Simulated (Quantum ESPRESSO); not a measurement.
Crystal: TaS2.

```
Ta S
1.0
     1.66881    0.96349    6.32841
    -1.66881    0.96349    6.32841
     0.00000   -1.92698    6.32841
Ta S
1 2
Direct
  0.16675 0.16675 0.16675
  0.41845 0.41845 0.41845
  0.58181 0.58181 0.58181
```

Measurements of this composition are mostly on another form, of space group No. 194.

- Program: Quantum ESPRESSO 7.5
- Task: single point
- Functional: PBE
- Potentials or basis: SSSP 1.3 efficiency PBE
- Cutoff: 748 eV
- Density cutoff: 5987 eV
- k mesh: 9 × 9 × 9
- Occupations: fermi-dirac, width 0.05 eV
- Spin: no spin polarisation

On this cell: pressure 1.4 GPa; largest force 0.189 eV/Å; band gap on the k mesh none (metal or under the smearing width).

The same run follows on a disturbed copy (atoms moved at random, drawn with an rms of 0.05 Å):

```
CELL_PARAMETERS angstrom
1.66881 0.96349 6.32841
-1.66881 0.96349 6.32841
0.00000 -1.92698 6.32841
ATOMIC_POSITIONS crystal
Ta 0.16365 0.16694 0.16935
S 0.43277 0.41370 0.41052
S 0.57900 0.56938 0.59627
```

What changes?

The energy (extrapolated to zero smearing) moves by +5.8 meV/atom; pressure 2.1 GPa; largest force 0.519 eV/Å; band gap on the k mesh none (metal or under the smearing width).

Forces in eV/Å, atoms in the order of the input:
```
Ta   0.425 -0.036  0.104
S   -0.276 -0.189 -0.397
S   -0.149  0.225  0.293
```

Stress tensor (GPa, compression positive):
```
1.25 0.41 0.50
0.41 1.34 1.63
0.50 1.63 3.75
```

Cost: of two timed runs behind this (PBE single point; inputs of 3 atoms), the shorter took 4.8 min of wall time and the longer 18 min, on one thread of Arm Neoverse V1. Launch command of the longer: `OMP_NUM_THREADS=1 pw.x -in pw.in > pw.out`. The hosts were shared, so the times are rough.
